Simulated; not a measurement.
# AgBr: the effect of functional

AgBr:

```
Ag Br
1.0
     0.00000    2.92644    2.92644
     2.92644    0.00000    2.92644
     2.92644    2.92644    0.00000
Ag Br
1 1
Direct
  0.00000 0.00000 0.00000
  0.50000 0.50000 0.50000
```

The cell isn't the ideal one: volume scaled by 1.06.

Alike in all runs:

| Item | Value |
| --- | --- |
| Program | unnamed code |
| Task | single point |
| Potentials or basis | all-electron LAPW, scalar-relativistic |
| Cutoff | 204 eV (chosen from the basis error) |
| Basis error allowed | 0.001 eV/atom |
| k mesh | 8 × 8 × 8 |
| Occupations | fermi-dirac, width 0.05 eV |
| Spin | no spin polarisation |

```tsv
functional	gap on the mesh (eV)	pressure (GPa)
LDA	?	?
PBEsol	0.53	-3.8
r2SCAN	1.30	-1.4
```

Task: What does the run with functional LDA give?

Result: gap on the mesh 0.39 eV; pressure -6.1 GPa.

A k mesh can miss the band edges.

Wall times with 2 atoms in the input: LDA single point, 7.5 s; PBEsol single point, 8.8 s; r2SCAN single point, 13 s. They ran on one thread of AMD EPYC 7R13 (Zen 3). Each time covers all that its run computed. The hosts were shared, and the program was a development build.
